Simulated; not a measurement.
Input and command of a plane-wave DFT calculation:

```yaml
crystal:
  lattice:
    - [3.0541684778, 0.0, 0.0]
    - [0.0, 3.0541684778, 0.0]
    - [0.0, 0.0, 3.0541684778]
  atoms:
    - { symbol: Ti, position: [0.5, 0.5, 0.5] }
    - { symbol: Ru, position: [0.0, 0.0, 0.0] }
basis:
  ecutwfc: 420
kpoints:
  mp_grid: { grid: [6, 6, 6] }
hamiltonian:
  xc: pbe
scf:
  occupations: { method: gaussian, width: 0.1 }
output:
  forces: true
  stress: true
  eigenvalues: true
```

```bash
dft run input.yaml --threads 2 --pin off --max-ram 5120MiB --backend cpu --events-out ev --progress --plain --runs-dir out
```

Processor: Intel(R) Xeon(R) Platinum 8259CL CPU @ 2.50GHz (Skylake/Cascade Lake), 2 threads, on a host shared with other jobs.

Q: Estimate time, memory and problem size.

A: About 0.82 s on 2 threads of Intel(R) Xeon(R) Platinum 8259CL CPU @ 2.50GHz (Skylake/Cascade Lake), with other jobs on the host, peak memory 0.35 GiB. It solves 18 bands at 20 k points (the mesh reduced by symmetry) with about 587 plane waves, in 6 SCF iterations.
